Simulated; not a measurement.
# LaGeAu: input and output

Input file of the program:

```yaml
crystal:
  lattice:
    - [4.467855, 0.0, 0.0]
    - [-2.233928, 3.869281, 0.0]
    - [0.0, 0.0, 8.171209]
  atoms:
    - { symbol: La, position: [0.0, 0.0, 0.0096] }
    - { symbol: La, position: [0.0, 0.0, 0.5096] }
    - { symbol: Au, position: [0.3333, 0.6667, 0.25] }
    - { symbol: Au, position: [0.6666, 0.3333, 0.75] }
    - { symbol: Ge, position: [0.3333, 0.6667, 0.7773] }
    - { symbol: Ge, position: [0.6666, 0.3333, 0.2773] }
  symmetry: { tolerance: 0.0003 }
kpoints:
  mp_grid: { grid: [9, 9, 4], shift: [0, 0, 0] }
  band_path:
    path:
      - [0.0, 0.0, 0.0]
      - [0.49999975, 3.3e-07, 0.0]
      - [0.33333317, 0.33333382, 0.0]
      - [0.0, 0.0, 0.0]
      - [0.0, 0.0, 0.5]
      - [0.49999975, 3.3e-07, 0.5]
      - [0.33333317, 0.33333382, 0.5]
      - [0.0, 0.0, 0.5]
    npoints: 7
magnetization:
  spin_polarized: false
scf:
  occupations: { method: fermi_dirac }
  lower_state_search: "off"
  max_iter: 200
hamiltonian:
  pseudopotentials: { kind: paw }
  xc: pbe
basis:
  ecutwfc: 420
  fft_grid_basis: typed
output:
  forces: true
  stress: true
  eigenvalues: true
  bader: true
  populations: true
  elf: true
  write_potential: true
  volumetric_format: npy
  dos:
    e_range: [-12, 8]
    de: 0.05
    projected: { site_lists: { Au: [Au], Ge: [Ge], La: [La] } }
checkpoint:
  read: saved_state
```

The run starts from an earlier solution of this cell. 

Output (shortened):

```
Warning: the atoms were moved onto the symmetric positions of the space group found under crystal.symmetry.tolerance 3.0e-4 (fractional; no operation is sought that the atoms, as they stand in a round, miss by more than twice it, and no atom is moved by as much as it), and the run uses the moved positions.
La: projections on atomic orbitals take those of the free atom [Kr 4d10] 4f0 5s2 5p6 5d1 6s2, of charge +0.00 (hamiltonian.pseudopotentials.projection_atoms); the dataset's partial waves leave at most 1.9e-5 of an orbital's norm unspanned inside its sphere
Pseudopotentials: kind: paw
Pseudopotential: La, paw, valence charge 11, recommended cutoff 420 eV (normal), La.paw
Pseudopotential: Au, paw, valence charge 19, recommended cutoff 420 eV (normal), Au.paw
Pseudopotential: Ge, paw, valence charge 14, recommended cutoff 420 eV (normal), Ge.paw
Functional definition: PBE
  exchange = pbe_x(kappa = kappa, mu = beta*pi^2/3)
  correlation = pbe_c(beta = beta)
Crystal: 6 atoms, lattice volume = 141.259 Å³
Basis set: ecut = 420 eV, 2769 PW (Γ), exchange–correlation on 60×60×120 points (8 copies of the dense FFT grid, shifted against one another)
Bands: 53, of which v1, the nominal top of the filled ones, is band 44 counted from 1 (43 counted from 0)
Symmetry: 12 space group operations
Space group: P63mc (ITA 186), of the structure as read, at distance tolerance 1.6e-3 Å
k-points: 36 of 324 (time reversal used)
Initial density: read from a saved state, or passed on in memory by an earlier SCF of this step, an earlier step, the calling program or the single point that the run made first
Functional: x = pbe(κ = 0.804, μ = 0.2195), c = pbe(β = 0.0667)
SCF iter   1: F=—  Δρ=7.26e-4  dr2=7.48e-4
SCF iter   2: F=—  Δρ=3.62e-4  dr2=1.72e-4
SCF iter   3: F=—  Δρ=8.64e-5  dr2=1.03e-5
SCF iter   4: F=—  Δρ=2.95e-5  dr2=1.33e-6
SCF iter   5: F=—  Δρ=1.11e-5  dr2=1.98e-7
SCF iter   6: F=-47394.1109 eV  Δρ=5.10e-6  dr2=4.42e-8
Free energy (F): -47394.1109 eV
Harris-Foulkes:  -47394.1109 eV  (|F-HF|=5.47e-9)
Internal energy: -47394.0487 eV  (E = F + TS)
E sigma→0 (E₀):  -47394.0798 eV
Entropy (-TS):   -0.0622 eV (-10.361 meV/atom)
Fermi energy:    13.7922 eV
--- Per-component energies (eV) ---
  E_band       = -876.1932
  E_kinetic    = 1817.2107
  E_local      = -10426.5972  (includes V_loc(G=0)·N_el)
  E_nonlocal   = 1171.0449
  E_hartree    = 4507.8583
  E_xc         = -889.0921
  E_vxc        = -979.2313  (∫ρ·V_xc dr)
  E_paw        = -34284.3203  (= ΣΔE_a)
  E_vpaw       = -1474.3400  (= ΣTr[D̂ρ^β])
  E_aug_tail   = 0.0034  (compensation charges beyond the density's cutoff)
  E_ewald      = -9290.1564
  E_smearing   = -0.0622  (= −TS)
--- Stress (GPa, compression-positive) ---
        2.9812       0.0000       0.0000
        0.0000       2.9812       0.0000
        0.0000       0.0000       1.8957
  P = ⅓ Tr σ = 2.6194 GPa (26.194 kbar)
--- Löwdin populations: 6 sites ---
  site symbol       q [e]
     0     La     10.7770
     1     La     10.7770
     2     Au     18.3778
     3     Au     18.3778
     4     Ge     14.6847
     5     Ge     14.6847
  spilling = 0.0036 (of n_electrons = 88.0000)
```

Origin: a database entry at a rescaled volume. Caveats: f levels without a U or exact exchange are poorly placed.

The run behind this (6 atoms in its input) took 3.1 min of wall time on one thread (processor not recorded). The program was a development build.
